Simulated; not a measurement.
# 23Na NMR of the central transition in Na2MoO4

Cell: a Materials Project structure (computed, not necessarily an observed phase).

```cif
data_Na2MoO4
_symmetry_space_group_name_H-M 'Fd-3m:1'
_symmetry_Int_Tables_number 227
_cell_length_a 9.0313
_cell_length_b 9.0313
_cell_length_c 9.0313
_cell_angle_alpha 90.000
_cell_angle_beta 90.000
_cell_angle_gamma 90.000
loop_
_atom_site_label
_atom_site_type_symbol
_atom_site_symmetry_multiplicity
_atom_site_Wyckoff_symbol
_atom_site_fract_x
_atom_site_fract_y
_atom_site_fract_z
Na Na 16 d 0.1250 0.1250 0.6250
Mo Mo 8 a 0.5000 0.5000 0.0000
O O 32 e 0.8633 0.8633 0.3633
```

One atom of each set is listed; the run and its k-mesh use a cell of 14 atoms with edges of 6.39, 6.39, 6.39 Å.

Computed with an electronic-structure code: DFT, PBE, plane waves and PAW (field gradients read without the response of the frozen cores, which leaves them typically 4 to 6 % off), scalar-relativistic, 420 eV cutoff, Γ-centred 5×5×5 k-points, Fermi–Dirac smearing 0.02 eV.

23Na has I = 3/2 and Q = 104.0 mb (Pyykkö 2018); at 9.4 T its Larmor frequency is ν₀ = 105.9 MHz. Only the quadrupole interaction is simulated: positions count from each site's isotropic chemical shift, and J coupling is left out, as are shift anisotropy and dipolar coupling, which fast spinning averages.

Task: Simulate the second-order pattern (fast magic-angle spinning, Gaussian broadening 0.1 kHz) of site Na (6 O at 2.37 Å).

Result: The calculation gives C_Q = 2.43 MHz and η = 0.00, so ν_Q = 1.21 MHz and the centre of gravity lies at -13.1 ppm (-1.39 kHz).

| offset (kHz) | height |
| --- | --- |
| -3.610 | 0 |
| -3.503 | 1 |
| -3.397 | 4 |
| -3.291 | 5 |
| -3.184 | 4 |
| -3.078 | 5 |
| -2.972 | 5 |
| -2.865 | 5 |
| -2.759 | 5 |
| -2.653 | 5 |
| -2.547 | 5 |
| -2.440 | 6 |
| -2.334 | 6 |
| -2.228 | 28 |
| -2.121 | 77 |
| -2.015 | 51 |
| -1.909 | 41 |
| -1.803 | 36 |
| -1.696 | 34 |
| -1.590 | 33 |
| -1.484 | 32 |
| -1.377 | 32 |
| -1.271 | 33 |
| -1.165 | 34 |
| -1.059 | 35 |
| -0.952 | 38 |
| -0.846 | 42 |
| -0.740 | 50 |
| -0.633 | 68 |
| -0.527 | 100 |
| -0.421 | 19 |
| -0.315 | 0 |

An axis of threefold or higher order runs through Na, so V_zz lies along it and η is zero.

At this cell the principal stresses reach 5 GPa in size with PBE, which can matter for small gradients. The largest force is 0.3 eV/Å, so the atoms aren't at the calculated equilibrium and relaxing them would move these values.

The run behind this (14 atoms in its input) took 3.4 s of wall time on one thread of AMD EPYC 9R45 (Zen 5), with a peak memory of 0.53 GiB. Command: `dft run input.yaml --threads 1 --pin off --max-ram 3072MiB --backend cpu --events-out ev --progress --plain --runs-dir out`. The host was shared with other jobs. The program was a development build.
